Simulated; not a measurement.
# Donors, acceptors and traps in AlAs (F-43m)

Plane-wave DFT, PBE, scalar-relativistic PAW potentials, cutoff 420 eV, no spin-orbit coupling; collinear spin where a cell may carry moments. Host AlAs (F-43m), Kohn–Sham gap 1.50 eV. Supercells of the given numbers of host atoms, atoms relaxed at the host's cell, one site and start each; cells this small leave errors of tenths of an eV. Charged cells carry image-charge and alignment terms; levels count from the valence band top.

| defect | host atoms | levels between neighbouring charges (eV) |
| --- | --- | --- |
| Al interstitial, started among 4 Al | 32 | (+3/+2) under the valence top, (+2/+1) 0.24, (+1/0) over the conduction bottom |
| Fe on an Al site (a) | 32 | (+1/0) under the valence top, (0/-1) 0.81 |
| Si on an Al site (a) | 32 | (+1/0) over the conduction bottom, (0/-1) over the conduction bottom |
| Ti on an Al site (a) | 32 | (+1/0) 0.70, (0/-1) 1.43 |
| Tl on an Al site (a) | 32 | (+1/0) under the valence top, (0/-1) over the conduction bottom |

**Question.** Which charge does each defect take with the Fermi level 0.1 eV inside either band edge, and what does it do to the carriers?

**Answer.** A charge q is lowest where E(q) + qE_F is least, so a level marks the Fermi energy at which two charges cost the same; where a level to a lower charge lies under the one before it, the charge between is skipped.
- Al interstitial, started among 4 Al: +2 near the valence top, +1 near the conduction bottom; multiple donor, with at least one deep level in the gap and its highest level within 0.2 eV of the conduction band or above it (partly filled band).
- Fe on an Al site (a): 0 near the valence top, -1 near the conduction bottom; deep acceptor (partly filled band).
- Si on an Al site (a): +1 near the valence top, +1 near the conduction bottom; donor with its level within 0.2 eV of the conduction band or above it (partly filled band).
- Ti on an Al site (a): +1 near the valence top, 0 near the conduction bottom; deep donor (partly filled band).
- Tl on an Al site (a): 0 near the valence top, 0 near the conduction bottom; neutral across this gap.

Where marked, a charge state leaves a partly filled band, of the host or of a defect level that is degenerate or spread by the small cell, so the level is doubtful. Only the charges computed compete, so others of either sign may be missing and a defect may be amphoteric. Interstitials started at symmetric sites, while split, bond-centred or paired forms often lie far lower and have other levels. A level outside the gap means that the carrier costs less in a host band than on the defect. Shallow levels can't be resolved in cells this small, and a functional that widens the gap moves the band edges away from deep levels, so a level near an edge here may be deep in the real crystal.

Spin-orbit coupling, left out, matters for the members with heavy elements.

Cost: about 86 core-minutes for the runs cited, on Arm Neoverse V1, AMD EPYC 9R14 (Zen 4), Arm Neoverse V2 (shared hosts).